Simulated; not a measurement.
**Band transport in HfS**

All numbers below come from DFT LDA, scalar-relativistic, plane waves, PAW. Settings: 420 eV plane-wave cutoff, Γ-centred 12×12×12 mesh, Fermi-Dirac smearing of 0.15 eV. No spin polarisation.

Equilibrium structure at this level:
```xyz
2
Lattice="3.3358 0.0000 0.0000 -1.6679 2.8889 0.0000 0.0000 0.0000 3.3773" Properties=species:S:1:pos:R:3 pbc="T T T"
Hf    0.0000    0.0000    0.0000
S     1.6679    0.9630    1.6886
```

In a metal these results depend on the k mesh and the smearing. Spin–orbit coupling is left out, which matters for heavy elements. A semilocal functional can close a gap that the real compound has.

Constant relaxation time and rigid bands. The levels are interpolated over the whole zone and filled by a Fermi function at the stated temperature, with the chemical potential set by the electron count. Seebeck coefficients of a few μV/K are small differences and uncertain even in sign.

(1) Give the Drude plasma energies, the density of states at the chemical potential and σ/τ at 300 K.

(2) And the Seebeck coefficient (μV/K)?

## Answers

(1)
- Plasma energy xx, yy, zz: 0.96, 0.96, 1.16 eV
- Density of states (thermally broadened): 0.14 states/eV/cell
- Conductivity over τ, xx, yy, zz: 0.2, 0.2, 0.3 ×10²⁰ (Ω·m·s)⁻¹

(2)
| T (K) | Sxx | Syy | Szz |
| --- | --- | --- | --- |
| 300 | 29.7 | 29.7 | 43.9 |
| 600 | 43.6 | 43.6 | 40.0 |
| 900 | 44.9 | 44.9 | 12.6 |

Whether HfS exists in this form wasn't checked.

Cost: 1 run of about 10 core-minutes, on Arm Neoverse V1 (shared hosts).